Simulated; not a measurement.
The system is EuS.

```xyz
2
Lattice="0.0000 2.9785 2.9785 2.9785 0.0000 2.9785 2.9785 2.9785 0.0000" Properties=species:S:1:pos:R:3 pbc="T T T"
Eu    0.0000    0.0000    0.0000
S     2.9785    2.9785    2.9785
```

Base run:

| Property | Result |
| --- | --- |
| Program | unnamed code |
| Functional | BLYP |
| Potentials or basis | built-in PAW |
| Cutoff | 420 eV (not typed: the program's choice for these potentials) |
| k mesh | 8 × 8 × 8 |
| Occupations | fermi-dirac, width 0.05 eV |
| Spin | collinear spin, ferromagnetic start |
| Starting moments | [7.0, 0.0] μB |

Its results: band gap on the k mesh none (metal or under the smearing width); pressure 0.7 GPa; net moment 6.98 μB per cell; site moments Eu +6.77; S -0.04 μB.

Task: The run is repeated on the same cell with these changes: functional from BLYP to revPBE. What comes out?

Result: Band gap on the k mesh none (metal or under the smearing width); pressure -0.8 GPa; net moment 6.99 μB per cell; site moments Eu +6.77; S -0.07 μB.

Caveats: spin-orbit coupling is left out, which moves the levels of the heavy elements; a cell with one magnetic atom can't hold antiferromagnetic order, which such compounds often take; without U or exact exchange the f levels are misplaced, which can close gaps and shift moments and volumes; the PAW data sets come from PBE, with cores solved anew for the run's functional, which leaves a small shift of forces and pressure.

Wall time of the runs with 2 atoms in the input: revPBE band structure, 4.4 s; BLYP band structure, 4.6 s. They ran on 2 threads of Intel Xeon Platinum 8488C (Sapphire Rapids). Launch command: `dft run input.yaml --threads 2 --pin off --max-ram 5632MiB --backend cpu --events-out ev --progress --plain --runs-dir out`. This isn't a like-for-like benchmark. The hosts were shared with other jobs. The program was a development build.
